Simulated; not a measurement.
# YOF (R-3m), a vibration from a frozen displacement

Method: DFT PBE, scalar-relativistic, plane waves, PAW. Settings: plane waves to 420 eV, k-mesh 6×6×8 (Γ-centred), Gaussian smearing 0.05 eV. No spin polarisation. Energies are free energies at this smearing, counted from the undisturbed cell; pressure is positive in compression.

Zero of the scan (relaxed at this level; it needn't be the usual structure):

```
CELL_PARAMETERS angstrom
3.29839 -1.90978 -0.25425
3.29839 1.90978 -0.25425
-1.70861 0.00000 6.51969
ATOMIC_POSITIONS crystal
Y 0.75921 0.75921 0.77754
Y 0.24079 0.24079 0.22246
O 0.12181 0.12181 0.86542
O 0.87819 0.87819 0.13458
F 0.37007 0.37007 0.61021
F 0.62993 0.62993 0.38979
```

Atom 1 (Y) is moved by x along the Cartesian unit vector (0.000, 1.000, 0.000); the cell and all other atoms stay fixed. The cell's volume is 80.48 Å³; the moved atoms weigh 88.906 u together and the others 158.901 u. Some rows repeat others by symmetry and weren't run.

```
  x (Å)  ΔE (meV/cell) total force on the moved atoms along the move (eV/Å) pressure (GPa)
-0.3000         342.33                                                2.5506          3.0099
-0.2500         229.15                                                1.9901          2.0631
-0.2000         142.11                                                1.5022          1.3054
-0.1500          77.94                                                1.0736          0.7272
-0.1000          34.00                                                0.6902          0.3203
-0.0500           8.40                                                0.3374          0.0787
 0.0000           0.00                                                0.0000         -0.0014
 0.0500           8.40                                               -0.3374          0.0787
 0.1000          34.00                                               -0.6902          0.3203
 0.1500          77.94                                               -1.0736          0.7272
 0.2000         142.11                                               -1.5022          1.3054
 0.2500         229.15                                               -1.9901          2.0631
 0.3000         342.33                                               -2.5506          3.0099
```

**Question.** What frequency belongs to this motion?

**Answer.** The force constant is k = −dF/dx = 6.748 eV/Å², from the parabola through x = -0.0500, 0 and 0.0500. In every cell the moved atoms swing against the rest, so the mass is μ = m₁m₂/(m₁ + m₂) = 57.009 u, and ν̃ = 521.5 cm⁻¹ × √(|k|/μ) = 179 cm⁻¹. The pattern needn't be a normal mode: ν̃² is then a weighted mean of the squared nonzero frequencies at the zone centre of this cell, taken without macroscopic field, so it lies between the lowest and the highest of them.

**Question.** How far does the harmonic law reach?

**Answer.** At x = -0.300 Å, kx²/2 = 303.66 meV against the computed 342.33 meV (+12.7 %): the well stiffens in this direction at large amplitude.

**Question.** The pressure changes with x². What does that say about the frequency under compression?

**Answer.** With E = k(V)x²/2, k ∝ V^(−2γ) and x scaling with the cell as V^(1/3), P − P0 = −∂E/∂V = (2γ − 2/3) ΔE/V. At x = 0.1000 Å, V(P − P0) = 80.48 × 0.32169 / 160.2 eV = 161.59 meV and ΔE = 34.00 meV, so γ = 1/3 + V(P − P0)/(2ΔE) = 2.71. This is the Grüneisen parameter of the motion under uniform scaling of the cell: shrinking the cell evenly by 1 % in volume raises the frequency by about 2.71 %.

Cost: 7 runs of about 1.5 core-minutes in all, on Intel Xeon 6975P-C (Granite Rapids) (shared hosts).